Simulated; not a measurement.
TaRu: one input, then a changed one

The cell is the one relaxed in the Materials Project (mp-12110), not relaxed further here; entries there can be hypothetical. The listed cell was then made from it by scaling, straining or moving an atom.

First run: DFT, r2SCAN, all-electron PAW with datasets made for the crystal, scalar-relativistic.

Command: `dft run input.yaml --threads 1 --pin off --max-ram 2048MiB --backend cpu --events-out ev --progress --plain --runs-dir out` The run took about 40 s on 1 thread of a shared machine.

```yaml
crystal:
  lattice:
    - [3.2411880636, 0.0, 0.0]
    - [0.0, 3.2411880636, 0.0]
    - [0.0, 0.0, 3.2411880636]
  atoms:
    - { symbol: Ta, position: [0.5, 0.5, 0.5] }
    - { symbol: Ru, position: [0.0, 0.0, 0.0] }
kpoints:
  mp_grid: { grid: [11, 11, 11] }
scf:
  occupations: { method: fermi_dirac, width: 0.03 }
hamiltonian:
  xc: r2scan
  pseudopotentials: { kind: all_electron, datasets: crystal }
output:
  forces: true
  stress: true
  eigenvalues: true
  efg: { contact_densities: true }
```

Result: converged; pressure -18.16 GPa; 13 SCF iterations.

Spin polarisation is left out, and whether a magnetic state lies lower isn't shown here.

Spin–orbit coupling is left out, though it moves levels of the heavy atoms by tenths of an eV or more.

The input is then changed:

```diff
@@ -11,4 +11,5 @@
 scf:
   occupations: { method: fermi_dirac, width: 0.03 }
+  mixing: { preconditioner: kerker }
 hamiltonian:
   xc: r2scan
@@ -19,3 +20,5 @@
   eigenvalues: true
   efg: { contact_densities: true }
+basis:
+  xc_grid: 1
```

Question: Predict the outcome of the changed run.

Answer: It converged; energy at zero smearing -0.3 meV/atom from the first run; pressure -18.17 GPa; 14 SCF iterations.
